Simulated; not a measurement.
**Calculated electric field gradients for H₂SeO₄**

The cell is an entry of the Crystallography Open Database (COD) whose atoms were relaxed with PBE, the cell held.

```
H Se O
1.0
     4.62330    0.00000    0.00000
     0.00000    8.18070    0.00000
     0.00000    0.00000    8.54160
H Se O
8 4 16
Cartesian
  0.8675 2.2349 2.5014
  3.1791 1.8555 6.0402
  1.4442 5.9458 6.7722
  3.7558 6.3252 1.7694
  3.4161 4.4259 4.1869
  1.1045 7.8452 4.3547
  3.5188 3.7548 -0.0839
  1.2072 0.3355 8.6255
  0.8586 4.4057 3.2205
  3.1703 7.8653 5.3211
  1.4530 3.7750 7.4913
  3.7647 0.3154 1.0503
  1.5794 2.9094 2.7779
  3.8910 1.1810 5.7637
  0.7323 5.2713 7.0487
  3.0439 6.9997 1.4929
  4.2927 3.9201 4.3730
  1.9810 0.1703 4.1686
  2.6423 4.2606 0.1022
  0.3306 8.0104 8.4394
  2.0845 5.2132 3.9349
  4.3962 7.0579 4.6067
  0.2271 2.9675 8.2057
  2.5388 1.1228 0.3359
  0.1615 5.1280 1.9370
  2.4732 7.1430 6.6046
  2.1501 3.0527 6.2078
  4.4618 1.0377 2.3338
```

Sites (sets of like atoms) are named by element and the number of their first atom in this list.

Level of theory: DFT, r2SCAN, plane waves and PAW, scalar-relativistic, 500 eV cutoff, Γ-centred 5×3×3 k-points, Fermi–Dirac smearing 0.02 eV.

Conventions: |V_zz| ≥ |V_yy| ≥ |V_xx|, η = (V_xx − V_yy)/V_zz, C_Q = eQV_zz/h.

²H: I = 1, Q = 2.858 mb; ¹⁷O: I = 5/2, Q = -25.58 mb. Q values from Pyykkö, Mol. Phys. 116, 1328 (2018).

| site | atoms (order as listed) | first shell | V_zz (10²¹ V/m²) | η | C_Q (MHz) |
| --- | --- | --- | --- | --- | --- |
| H1 | 1, 2, 3, 4 | 1 O at 1.02 Å; also 1 O at 1.59 Å | 2.40 | 0.18 | 0.166 |
| H5 | 5, 6, 7, 8 | 1 O at 1.03 Å; also 1 O at 1.57 Å | 2.12 | 0.18 | 0.147 |
| Se | 9, 10, 11, 12 | 4 O at 1.63–1.73 Å | -8.39 | 0.63 | – |
| O13 | 13, 14, 15, 16 | 1 H at 1.02 Å, 1 Se at 1.72 Å, angle 111° | 16.60 | 0.90 | -10.3 |
| O17 | 17, 18, 19, 20 | 1 H at 1.03 Å, 1 Se at 1.73 Å, angle 109° | 16.69 | 0.84 | -10.3 |
| O21 | 21, 22, 23, 24 | 1 Se at 1.63 Å; also 1 H at 1.57 Å | 19.30 | 0.14 | -11.9 |
| O25 | 25, 26, 27, 28 | 1 Se at 1.63 Å; also 1 H at 1.59 Å | 19.22 | 0.14 | -11.9 |

At H1 and H5 V_zz points along its bond to O (within 1°) in each case. At O21 and O25 V_zz points along its bond to Se (within 3°) in each case.

Se has no stable isotope with a ground-state quadrupole moment in the table, so no C_Q is given.

The largest force is 0.8 eV/Å, so the atoms aren't at the calculated equilibrium and relaxing them would move these values. The entry's hydrogen positions were far off; the other atoms hardly move on relaxation.

The run took 1.8 min of wall time (1.8 min of CPU time) and 1.2 GiB at its peak, on 1 thread of Arm Neoverse V2 (aarch64; 8 cores open to the job, memory cap 3.0 GiB, no GPU), a shared host with a load of 0.5 a core.
